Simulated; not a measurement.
**Rb2PdC2: do energies and stresses tell the same story?**

Theory: DFT r2SCAN, scalar-relativistic, plane waves, PAW.

Cutoff 500 eV; k points 6×6×6 on the computed 5-atom cell (Γ-centred); Gaussian smearing, width 0.02 eV; no spin polarisation.

Relaxed cell: P-3m1, a = 5.385 Å, b = 5.385 Å, c = 5.269 Å, α = 90.00°, β = 90.00°, γ = 120.00°, 5 atoms in the primitive cell. Whether it is the stable form of this composition wasn't checked.

Energies at zero smearing and pressures from the stress tensor, at volumes with shape and atoms relaxed:
```json
{"V (Å³/atom)": "24.875", "E − E(first) (meV/atom)": "0.00", "P (GPa)": "1.88"}
{"V (Å³/atom)": "25.669", "E − E(first) (meV/atom)": "-6.69", "P (GPa)": "0.86"}
{"V (Å³/atom)": "26.462", "E − E(first) (meV/atom)": "-8.74", "P (GPa)": "-0.01"}
{"V (Å³/atom)": "27.256", "E − E(first) (meV/atom)": "-6.87", "P (GPa)": "-0.72"}
{"V (Å³/atom)": "28.050", "E − E(first) (meV/atom)": "-1.73", "P (GPa)": "-1.33"}
```

Task: Check P = −dE/dV between neighbouring volumes, and get the bulk modulus from the pressures alone.

Result: With 1 eV/Å³ = 160.2 GPa:
| middle V (Å³/atom) | −ΔE/ΔV (GPa) | mean P (GPa) |
| --- | --- | --- |
| 25.272 | 1.351 | 1.367 |
| 26.066 | 0.413 | 0.424 |
| 26.859 | -0.376 | -0.366 |
| 27.653 | -1.038 | -1.027 |

The two differ by 0.02 GPa at most. The mean of two end pressures misses the average over a step by about ΔV² P″/12, up to 0.01 GPa here; with that taken off 0.00 GPa remains. Around V = 26.462 Å³/atom, the two neighbours give B = −V ΔP/ΔV = 26.462 × 1.58 / 1.588 = 26.3 GPa, against B0 = 26.2 GPa from the Birch–Murnaghan fit of the energies.

Cost: 6 runs of about 16 core-minutes in all, on Intel Xeon Processor @ 2.50GHz (Skylake/Cascade Lake) (shared hosts).